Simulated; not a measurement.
A first try at a calculation of the elastic constants of CdS, space group Fm-3m, using the program's Python interface.

The script reads `POSCAR_cds`:
```text
CdS
1.0
   0.00000000    2.75324400    2.75324400
   2.75324400    0.00000000    2.75324400
   2.75324400    2.75324400    0.00000000
Cd S
1 1
Direct
   0.00000000    0.00000000    0.00000000
   0.50000000    0.50000000    0.50000000
```

The script, `run_elastic.py`:
```python
"""Elastic constants of CdS."""

from dataclasses import replace

import dft
from ase.io import read
import numpy as np

params = {
    "functional": "PBEsol",
    "cutoff": 510,
    "occupations": "fixed",
    "kgrid": (7, 7, 7),
}

atoms = read("POSCAR_cds", format="vasp")
cds = dft.Crystal.from_ase(atoms)

calc = cds.calculation()
calc = calc.functional(params["functional"])
calc = calc.basis(params["cutoff"])
calc = calc.occupations(params["occupations"])
calc = calc.kpoints(*params["kgrid"])
# relax, then strain
rest = calc.relax(cell=True, max_steps=30).run(threads=1).lattice
relaxed = dft.Crystal(lattice=dft.Lattice.of(rest.cell_ang))
for site in rest.sites:
    relaxed = relaxed.atom(site.symbol, site.position_frac)
calc = replace(calc, crystal=relaxed)
print("relaxed volume {:.3f} A^3".format(abs(np.linalg.det(rest.cell_ang))))
res = calc.elastic(dft.ElasticMode.RELAXED_ION, amplitude=1.0).run(threads=1)
elastic = res.elastic

C = np.asarray(elastic.c_gpa)
for i in range(6):
    for j in range(i, 6):
        if abs(C[i, j]) > 0.05:
            print(f"C{i + 1}{j + 1} = {C[i, j]:.1f} GPa")
print("smallest eigenvalue of C:", round(elastic.stability.min_eigenvalue_gpa, 1), "GPa; stable:", elastic.stability.stable)
# averaged moduli need a positive definite tensor
if elastic.stability.min_eigenvalue_gpa > 0:
    m = elastic.moduli
    print(f"K = {m.k_hill_gpa:.1f}, G = {m.g_hill_gpa:.1f}, E = {m.youngs_gpa:.1f} GPa, Poisson ratio {m.poisson:.3f}, K/G = {m.k_hill_gpa / m.g_hill_gpa:.2f}")
```

```console
$ python run_elastic.py
relaxed volume 39.319 A^3
Traceback (most recent call last):
  File "run_elastic.py", line 31, in <module>
    res = calc.elastic(dft.ElasticMode.RELAXED_ION, amplitude=1.0).run(threads=1)
  ...
dft.RefusalError: invalid value for `elastic.amplitude`: must be finite and in (0, 0.1); got 1
$ echo $?
1
```
(Library frames cut from the traceback.)

Find the fault and give the corrected script.

The fault: amplitude in per cent. Mended:

```diff
--- before
+++ after
@@ -30,3 +30,3 @@
 print("relaxed volume {:.3f} A^3".format(abs(np.linalg.det(rest.cell_ang))))
-res = calc.elastic(dft.ElasticMode.RELAXED_ION, amplitude=1.0).run(threads=1)
+res = calc.elastic(dft.ElasticMode.RELAXED_ION).run(threads=1)
 elastic = res.elastic
```

With that change:

`python run_elastic.py` gives:
```text
relaxed volume 39.319 A^3
C11 = 143.6 GPa
C12 = 54.3 GPa
C13 = 54.3 GPa
C22 = 143.6 GPa
C23 = 54.3 GPa
C33 = 143.6 GPa
C44 = 34.7 GPa
C55 = 34.7 GPa
C66 = 34.7 GPa
smallest eigenvalue of C: 34.7 GPa; stable: True
K = 84.1, G = 38.4, E = 100.0 GPa, Poisson ratio 0.302, K/G = 2.19
```

Notes:
- A positive definite tensor excludes instabilities under uniform strain alone; phonons elsewhere in the zone can still be imaginary.
- This is a high-temperature or high-pressure form, not the ambient phase.
- This cell is a computed structure, which may not be the phase found in nature.
- The constants belong to the cell that was strained; where it wasn't relaxed first it may be under stress.
- It ran for 23 s on 1 thread of Arm Neoverse V1, with other jobs on the host, peak memory 0.49 GiB.

(A comment or docstring line of the script was reworded after the run, the code is as it ran; lines on the test bed's own set-up are left out of the output.)
